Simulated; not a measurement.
Wanted: the native input for a run.

```yaml
Task: single point
Functional: PBE
Potentials_or_basis: built-in PAW
Cutoff: "420 eV (not typed: the program's choice for these potentials)"
k_mesh: 8 × 8 × 8
Occupations: gaussian, width 0.018 eV
Spin: collinear spin, ferromagnetic start
Starting_moments: "[1.0, 0.0] μB"
```

YbAs:

```
Yb As
1.0
     0.00000    2.84900    2.84900
     2.84900    0.00000    2.84900
     2.84900    2.84900    0.00000
Yb As
1 1
Cartesian
  0.0000 0.0000 0.0000
  2.8490 2.8490 2.8490
```

The input as run:

input.yaml

```yaml
crystal:
  lattice:
    - [0.0, 2.849, 2.849]
    - [2.849, 0.0, 2.849]
    - [2.849, 2.849, 0.0]
  atoms:
    - { symbol: Yb, position: [0.0, 0.0, 0.0], spin: 1.0 }
    - { symbol: As, position: [0.5, 0.5, 0.5] }
hamiltonian:
  xc: pbe
  pseudopotentials: { kind: paw }
magnetization:
  spin_polarized: true
kpoints:
  mp_grid: { grid: [8, 8, 8] }
scf:
  occupations: { method: gaussian, width: 0.018 }
output:
  forces: true
  stress: true
  eigenvalues: true
```

Potentials or basis: built-in PAW.

Run with:

```console
$ dft run input.yaml --threads 2 --pin off --max-ram 5632MiB --backend cpu --events-out ev --progress --plain --runs-dir out
```

Results of the run:

```yaml
Pressure: 3.6 GPa
Band_gap_on_the_k_mesh: none (metal or under the smearing width)
Net_moment: 0.18 μB per cell
Absolute_moment: 0.18 μB per cell
Site_moments: Yb +0.15; As +0.01 μB
```

Caveat: spin-orbit coupling is left out, which moves the levels of the heavy elements; without U or exact exchange the f levels are misplaced, which can close gaps and shift moments and volumes.

It took 3.6 s on 2 threads of Arm Neoverse V1 (shared host), peak memory 0.39 GiB.
